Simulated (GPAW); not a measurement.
The system is Ta2Ni.

```
Ta Ni
1.0
    -3.10800    3.10800    2.43600
     3.10800   -3.10800    2.43600
     3.10800    3.10800   -2.43600
Ta Ni
4 2
Direct
  0.34200 0.15800 0.50000
  0.84200 0.34200 0.18400
  0.65800 0.84200 0.50000
  0.15800 0.65800 0.81600
  0.25000 0.25000 0.00000
  0.75000 0.75000 0.00000
```

Base run:

- Program: GPAW 26.7.0
- Functional: LDA
- Potentials or basis: the program's PAW data sets (release 1.2.1) made for this functional
- Cutoff: 600 eV
- Basis: pw
- k mesh: 5 × 5 × 5
- Occupations: fermi-dirac, width 0.05 eV
- Spin: collinear spin, ferromagnetic start
- Starting moments: [0.0, 0.0, 0.0, 0.0, 1.0, 1.0] μB

Its results: pressure -12.1 GPa; net moment 0.00 μB per cell; largest force 0.170 eV/Å.

Problem. The run is repeated on the same cell with these changes: functional from LDA to PBEsol; potentials or basis from the program's PAW data sets (release 1.2.1) made for this functional to PAW data sets generated in the run's folder for this functional. What comes out?

Solution. Pressure -6.0 GPa; net moment 0.00 μB per cell; largest force 0.152 eV/Å.

Caveats: the stock nickel data set gives pressures a few GPa off other programs.

Not every run made on this cell is shown here.

Wall times with 6 atoms in the input: LDA band structure, 11 min on one thread of Intel Xeon Platinum 8488C (Sapphire Rapids); PBEsol band structure, 14 min on one thread of Arm Neoverse V2. The times give a sense of scale, and aren't a controlled comparison. The hosts were shared, so the times are rough.
